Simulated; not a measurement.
# Two structures of MoN₂ under several functionals

Plane-wave DFT with scalar-relativistic PAW potentials (420 eV, r2SCAN 500 eV). Each structure was relaxed within its symmetry at each level.
A. P4/mbm, 6 atoms in the computed cell, a = 4.333 Å, c = 2.752 Å; sites (symmetry × multiplicity) Mo 4/m.. × 2, N m.2m × 4
B. C2/m, 6 atoms in the computed cell, a = 10.572 Å, b = 3.762 Å, c = 4.090 Å, β = 110.2°; sites (symmetry × multiplicity) Mo m × 4, N m × 4 + m × 4
(cells at PBE)

Does the choice of functional change which is lower?

| level | E(B) − E(A) (meV/atom) | V(A) (Å³/atom) | V(B) (Å³/atom) |
| --- | --- | --- | --- |
| PBE | -28.8 | 8.61 | 12.72 |
| PBEsol | 94 | 8.36 | 11.55 |

The order changes with the functional, so these levels can't settle it. Functionals that bind more strongly (LDA, PBEsol, a dispersion term) tend to favour the denser structure.

Time and hardware: 3 of the runs behind this (inputs of 6 atoms) needed 38 to 75 s of wall time each, on one thread of various AMD EPYC, Arm Neoverse and Intel Xeon processors. The hosts were shared with other jobs. The program was a development build.
